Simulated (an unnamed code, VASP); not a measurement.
# One calculation of CuO, two programs

```
Cu O
1.0
     2.82072    0.00000    0.00000
     0.03828    2.82050    0.00000
     0.01714    0.01689    5.07067
Cu O
2 2
Direct
  0.00000 0.50000 0.00000
  0.50000 0.00000 0.50000
  0.99842 0.00167 0.74989
  0.00158 0.99833 0.25011
```

The cell comes from a database or a generator and needn't be the stable form of this composition.

Alike in both runs: task single point; functional PBE; k mesh 9 × 9 × 5; occupations fermi-dirac, width 0.05 eV; no spin polarisation.

|  | VASP | unnamed code |
| --- | --- | --- |
| version | VASP 6.6.1 | unnamed code |
| potentials or method | VASP PAW PBE potentials, release 64 (Cu, O) | unnamed-code PAW |
| plane-wave cutoff (eV) | 520 | 420 |
| valence electrons in the cell | 34 | 50 |

VASP gave:

| Quantity | Value |
| --- | --- |
| gap on the k mesh at the Fermi level (eV) | none |
| pressure (GPa) | 19.5 |
| largest component of the traceless stress (GPa) | 2.41 |
| rms of the force components (eV/Å) | 0.005 |

Problem. Estimate the unnamed code's values.

Solution. gap on the k mesh at the Fermi level (eV): none; pressure (GPa): 18.6; largest component of the traceless stress (GPa): 1.98; rms of the force components (eV/Å): 0.005.

Atom by atom the forces differ by 0.001 eV/Å (rms over components). A gap of «none» marks a metal or a gap that the smearing closes. The two sets of potentials don't hold the same shells in valence.

Caveats: the run has no spin polarisation; semilocal functionals often make such compounds metallic where correlation or magnetic order opens a gap, which also shifts bond lengths; so large a pressure means that the cell lies far from this level's equilibrium, or that cutoff or potentials fall short (VASP); the pressure holds a Pulay correction of +0.7 GPa for the finite cutoff (unnamed code).

Cost of the runs:

|  | VASP | unnamed code |
| --- | --- | --- |
| wall time | not given | 5.9 s |
| run on | 1 core | 2 threads |
| processor | Intel Xeon Platinum 8488C (Sapphire Rapids) | AMD EPYC 7R43 (Zen 3) |
| launch command | `mpirun -np 1 vasp_std > vasp.out` | `dft run input.yaml --threads 2 --pin off --max-ram 5120MiB --backend cpu --events-out ev --progress --plain --runs-dir out` |

Each run was timed once on a host shared with other jobs, which can slow it. A run may also have computed things that aren't shown. The unnamed code was a development build. These times show the scale of the cost.
